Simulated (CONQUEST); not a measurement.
A run of CONQUEST 1.3:

File Conquest_input:

```
IO.Title Ti2Zn
IO.Coordinates coords.dat
IO.FractionalAtomicCoords T
IO.Iprint 2
IO.Iprint_init 1
General.NumberOfSpecies 2
General.PseudopotentialType hamann
AtomMove.TypeOfRun static
AtomMove.FullStress T
Grid.GridCutoff 150
DM.SolutionMethod diagon
Diag.MPMesh T
Diag.GammaCentred T
Diag.MPMeshX 9
Diag.MPMeshY 9
Diag.MPMeshZ 3
Diag.kT 0.00183747
minE.SCTolerance 1e-6
SC.MaxIters 100
IO.AtomChargeOutput T
IO.DumpChargeDensity T
IO.DumpTotPot T
%block ChemicalSpeciesLabel
1 65.390 Zn
2 47.880 Ti
%endblock
```

The input coords.dat:

```
    5.7089104704     0.0000000000     0.0000000000
    0.0000000000     5.7089104704     0.0000000000
    0.0000000000     0.0000000000    20.0015075894
6
  0.0000000000   0.0000000000   0.0000000000 1 T T T
  0.5000000000   0.5000000000   0.5000000000 1 T T T
  0.0000000000   0.0000000000   0.3362600200 2 T T T
  0.5000000000   0.5000000000   0.8362600200 2 T T T
  0.0000000000   0.0000000000   0.6637399800 2 T T T
  0.5000000000   0.5000000000   0.1637399800 2 T T T
```

Potentials or basis: PseudoDojo NC PBE, DZP, grid cutoff 150 Ha.

Command:

```bash
$ Conquest
```

Hardware: 1 thread of AMD EPYC 9R45 96-Core Processor (Zen 5) (shared host).

Task: Estimate the wall time of this run.

Result: Wall time 2.1 min on 1 thread of AMD EPYC 9R45 96-Core Processor (Zen 5), on a shared host, peak memory 1.8 GiB. Counts: scf iterations 8, k points 122, basis 114.
